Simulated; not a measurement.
# SCF questions for Ni

We look at Ni: a measured crystal structure (space group Fm-3m), with 1 atom per cell. Source: COD entry 9008476; it may be a high-temperature, high-pressure or metastable form.

```xyz
1
Lattice="0.0000 1.7619 1.7619 1.7619 0.0000 1.7619 1.7619 1.7619 0.0000" Properties=species:S:1:pos:R:3 pbc="T T T"
Ni    0.0000    0.0000    0.0000
```

Numbers behind element symbols give the atom's place in this list.

These are results of a development build ahead of 0.2.0, DFT, r2SCAN, PAW, plane waves, scalar-relativistic, not measurements.

| Item | Value |
| --- | --- |
| Plane-wave cutoff | 500 eV |
| k-point mesh | 14×14×14 (Γ-centred) |
| Occupations | Fermi–Dirac smearing, 0.1 eV |
| Valence electrons | 18 |
| Spin | collinear, starting moments Ni1 2.00 μB |

Site moments are integrals over atomic spheres and don't add up to the total.

The starting density is a sum of atomic densities. β is the mixing step of the charge; the magnetisation has a step of its own, which the program sets unless it is named.

r2SCAN tends to overstate moments and magnetic energies in itinerant metals. With one magnetic atom in the cell its copies can only be parallel; orders in a larger cell may lie lower. Only one magnetic start was run, with no search, so the state need not be the lowest.

Default run: converged in 15 iterations, spin-polarised, site moments Ni1 0.82 μB, total 0.75 μB per cell, no gap on the k-mesh. The search for lower states is off, and runs that name a mixer don't switch to direct minimisation.

(1) What happens with Gaussian smearing, width 1.2 eV (limit 70 iterations)?

(2) Outcome with cutoff 520 eV?

(3) Outcome with Broyden, β 0.4, magnetisation mixing 1.6 (limit 70 iterations)?

(4) Rank these settings by the iterations they needed, fewest first.
A. Broyden, β 0.4, magnetisation mixing 1.6
B. default SCF settings
C. 1 band beyond the filled ones

Answers

(1) Converged in 28 iterations: free energy shifted by -439 meV/atom, zero-width estimate shifted by +5.0 meV/atom, so these numbers say nothing of the material, pressure -4.2 GPa against -7.5, moments Ni1 0.00 μB against Ni1 0.82.

(2) Converged in 14 iterations: free energy shifted by -0.6 meV/atom.

(3) Converged in 12 iterations: the same free energy.

(4) A (12), C (14), B (15).

Time and hardware: 5 timed runs behind this took 12 to 24 s of wall time each (median 13 s), on 2 threads of Intel Xeon at 2.5 GHz (Skylake/Cascade Lake). Launch command: `dft run input.yaml --threads 2 --pin off --max-ram 5120MiB --backend cpu --events-out ev --progress --plain --runs-dir out`. The hosts were shared with other jobs.
